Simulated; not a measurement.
## Defect calculation, host TiAl

Method: DFT PBE, scalar-relativistic, plane waves, PAW. Run with 420 eV cutoff, 7×7×7 k-mesh, Gaussian smearing of 0.10 eV, no spin polarisation.

Host crystal, relaxed:

```cif
data_structure
_symmetry_space_group_name_H-M 'P 1'
_symmetry_Int_Tables_number 1
_cell_length_a 2.8216
_cell_length_b 2.8216
_cell_length_c 4.0783
_cell_angle_alpha 90.000
_cell_angle_beta 90.000
_cell_angle_gamma 90.000
_cell_volume 32.47
loop_
_atom_site_label
_atom_site_type_symbol
_atom_site_fract_x
_atom_site_fract_y
_atom_site_fract_z
_atom_site_occupancy
Ti1 Ti 0.50000 0.50000 0.50000 1
Al1 Al 0.00000 0.00000 0.00000 1
```

Supercell of 16 atoms, rows in host cell vectors: 0 -2 1; -2 0 -1; 2 0 -1. Atoms relax at the host's cell, keeping the symmetry that the supercell leaves at the site. The cell is small, so energies carry finite-size errors of tenths of an eV. The host is a metal. Atoms are taken from and returned to the elements' standard states.

Spin-orbit coupling is left out, which matters for the bands and energies of heavy elements.

The defect is a foreign atom on a Ti site at (0.500, 0.500, 0.500) of the host cell.

| charge | E_f at the valence band top (eV) | moment (μB) | largest move (Å) | atoms near the site |
| --- | --- | --- | --- | --- |
| 0 | 0.25 | 0.00 | 0.03 | 4 Ti at 2.86 Å, 8 Al at 2.88 Å |

Question: Which element is it? Judge by the nearest distance in charge 0 and covalent radii.
A. Sr
B. K
C. Hf
D. Y
E. H

Answer: C. The nearest neighbour is Ti at 2.86 Å, and the summed covalent radii with Ti are 1.91 Å for H, 3.35 Å for Hf, 3.63 Å for K, 3.55 Å for Sr, 3.50 Å for Y, so Hf fits best. Bonds can miss such sums by a tenth of an ångström or more.

Cost: 2 runs of about 8.3 core-minutes in all, on Intel Xeon Processor @ 2.70GHz (shared hosts).